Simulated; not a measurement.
Calculated 23Na NMR of the central transition for Na2TiF6

Cell: a Materials Project structure (computed, not necessarily an observed phase), taken as it stands.

```cif
data_Na2TiF6
_symmetry_space_group_name_H-M 'P-3m1'
_symmetry_Int_Tables_number 164
_cell_length_a 9.4269
_cell_length_b 9.4269
_cell_length_c 4.5479
_cell_angle_alpha 90.000
_cell_angle_beta 90.000
_cell_angle_gamma 120.000
loop_
_atom_site_label
_atom_site_type_symbol
_atom_site_symmetry_multiplicity
_atom_site_Wyckoff_symbol
_atom_site_fract_x
_atom_site_fract_y
_atom_site_fract_z
Na Na 6 g 0.3423 0.3423 0.0000
Ti7 Ti 2 d 0.6667 0.3333 0.4970
Ti9 Ti 1 a 0.0000 0.0000 0.0000
F10 F 6 i 0.5716 0.4284 0.7325
F16 F 6 i 0.7614 0.2386 0.2628
F19 F 6 i 0.0971 0.9029 0.2215
```

One atom of each set is listed.

Computed with an electronic-structure code: DFT, r2SCAN, plane waves and PAW, scalar-relativistic, 500 eV cutoff, Γ-centred 3×3×5 k-points, Fermi–Dirac smearing 0.02 eV.

23Na has I = 3/2 and Q = 104.0 mb (Pyykkö 2018); at 21.1 T its Larmor frequency is ν₀ = 237.8 MHz. Only the quadrupole interaction is simulated: positions count from each site's isotropic chemical shift, and J coupling is left out, as are shift anisotropy and dipolar coupling, which fast spinning averages.

Question: What does the 23Na spectrum (fast magic-angle spinning) show for each site?

Answer: 

```csv
site,first shell,C_Q (MHz),η,P_Q (MHz),δ_QIS (ppm),breadth (kHz)
Na,6 F at 2.25–2.29 Å,0.782,0.92,0.885,-0.347,0.183
```

δ_QIS = −(ν_Q²/30ν₀²)[I(I+1) − 3/4](1 + η²/3) × 10⁶ ppm with ν_Q = 3|C_Q|/[2I(2I−1)]; it falls as 1/B₀² in ppm, and the breadth as 1/B₀ in kHz.

The run behind this (27 atoms in its input) took 48 s (wall time) on one thread of AMD EPYC 9R45 (Zen 5). The command was `dft run input.yaml --threads 1 --pin off --max-ram 2560MiB --backend cpu --events-out ev --progress --plain --runs-dir out`. The host was shared, and the program was a development build.
